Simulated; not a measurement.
The calculation used DFT PBE, scalar-relativistic, plane waves, PAW. Settings: cutoff 420 eV, Γ-centred meshes spaced at most about 0.3 Å⁻¹, and about 0.25 Å⁻¹ or finer for metals (2π included), Gaussian smearing. No spin polarisation.

Each guess is relaxed in cell and atoms at zero pressure, on a coarse mesh first where it starts far from rest and then on a converged one. The steps can't lower the symmetry of the start, but it can rise. Energies are static (0 K, no zero-point motion).

Two unrelaxed guesses for PtSeS:

A.

```
CELL_PARAMETERS angstrom
2.71806 -2.96426 0.00000
2.71806 2.96426 0.00000
0.00000 0.00000 8.34386
ATOMIC_POSITIONS crystal
Pt 0.00000 0.50000 0.97268
Pt 0.50000 0.00000 0.97268
Se 0.29519 0.29519 0.15257
Se 0.70481 0.70481 0.15257
S 0.20110 0.20110 0.46558
S 0.79890 0.79890 0.46558
```

B.

```
CELL_PARAMETERS angstrom
5.70368 0.00000 0.00000
-2.85184 4.93953 0.00000
0.00000 0.00000 4.98908
ATOMIC_POSITIONS crystal
Pt 0.33333 0.66667 0.75000
Pt 0.66667 0.33333 0.25000
Se 0.00000 0.00000 0.00000
Se 0.00000 0.00000 0.50000
S 0.33333 0.66667 0.25000
S 0.66667 0.33333 0.75000
```

Task: Where do they end, and which end is lower?

Result: A ends lower, by 0.70 eV/atom. A: Cmm2 at 22.4 Å³/atom → Cmm2 at 26.2 Å³/atom; B: P6_3/mmc at 23.4 Å³/atom → P6_3/mmc at 18.4 Å³/atom. Counting S or Se atoms around Pt (for each partner element, those within 1.25 times its shortest distance or 1.15 times the sum of covalent radii, where it is the nearest in units of that sum or under 1.3; a plus sign parts groups by distance over the sum of covalent radii), the end of A has Pt 4 and the end of B has Pt 3+6. The end of A holds S–S pairs (shortest 2.18 Å); in the end of B the shortest S–S distance is 4.13 Å. End of A. Conventional cell: a = 5.721 Å, b = 7.173 Å, c = 7.660 Å. Pt is surrounded by 2 S at 2.38 Å, 2 Se at 2.46 Å and 2 Pt at 2.86 Å; Se has 2 Pt at 2.46 Å, 1 Se at 2.71 Å, 1 Se at 3.01 Å and 1 S at 3.22 Å; S is surrounded by 1 S at 2.18 Å, 2 Pt at 2.38 Å and 1 Se at 3.22 Å. End of B. Conventional cell: a = 4.135 Å, c = 7.448 Å. Pt is surrounded by 3 S at 2.39 Å and 6 Se at 3.03 Å; around Se lie 6 Pt at 3.03 Å and 6 S at 3.03 Å; around S lie 3 Pt at 2.39 Å and 6 Se at 3.03 Å.

Ends held by symmetry can be saddle points. Neither end is the lowest form computed: that has space group P3m1 (No. 156), is reached from a Materials Project cell and lies 119 meV/atom below the better end. No dispersion correction is applied, so the spacing and binding between layers, chains or molecules are poorly described (Cmm2), and this can change margins and order among such cells. These runs have no spin–orbit coupling, which can matter for Pt. Some structure types and database cells were kept out of the candidates from the start, so a known form may be missing.
